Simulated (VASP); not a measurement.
**Al2O3 in VASP: convergence with ENCUT**

Crystal: Al2O3.

```
CELL_PARAMETERS angstrom
3.01748 0.00000 0.00000
-1.50874 2.61322 0.00000
0.00000 0.00000 7.57464
ATOMIC_POSITIONS crystal
Al 0.99953 0.00517 0.72131
Al 0.99327 0.99764 0.27734
O 0.01037 0.00203 0.49929
O 0.66562 0.32978 0.79791
O 0.33559 0.66735 0.19996
```

The cell comes from a database or a generator and needn't be the stable form of this composition.

The cell isn't the ideal one: atoms moved at random, drawn with an rms of 0.02 Å.

```yaml
Program: VASP 6.6.1
Task: single point
Functional: PBE
Potentials_or_basis: VASP PAW PBE potentials, release 64 (Al, O)
Cutoff: 200 eV
k_mesh: 7 × 7 × 3
Occupations: gaussian, width 0.02 eV
Spin: no spin polarisation
```

These are the settings of the first run; the series varies ENCUT, with any setting tied to it.

Hardware: 1 thread of Intel(R) Xeon(R) Platinum 8488C (Sapphire Rapids), on a shared host.

| ENCUT | energy less the tightest run, at zero smearing (meV/atom) | largest force (eV/Å) | gap on the mesh (eV) | SCF cycles | CPU time (s) | peak memory (GiB) |
| --- | --- | --- | --- | --- | --- | --- |
| 200 eV | -298.02 | 0.726 | 1.886 | 13 | 9.2 | 0.12 |
| 250 eV | -214.50 | 0.410 | 2.075 | 14 | 11 | 0.13 |
| 300 eV | -84.32 | 0.435 | 2.215 | 14 | 21 | 0.14 |
| 350 eV | -28.09 | 0.429 | 2.227 | 14 | 20 | 0.15 |
| 400 eV | -7.97 | 0.418 | 2.242 | 14 | 28 | 0.17 |
| 450 eV | 2.26 | 0.414 | 2.241 | 14 | 35 | 0.19 |
| 500 eV | 5.24 | 0.413 | 2.240 | 14 | 34 | 0.2 |
| 600 eV | 3.37 | 0.413 | 2.240 | 14 | 42 | 0.22 |
| 800 eV | 0.00 | 0.414 | 2.243 | 14 | 78 | 0.28 |

Against the tightest run, the largest force stays within 0.005 eV/Å from 400 eV on; the gap on the mesh stays within 0.01 eV from 400 eV on. Not settled before the last step: the energy (to 1 meV/atom). The tightest run that finished is the yardstick and may itself not be fully converged.
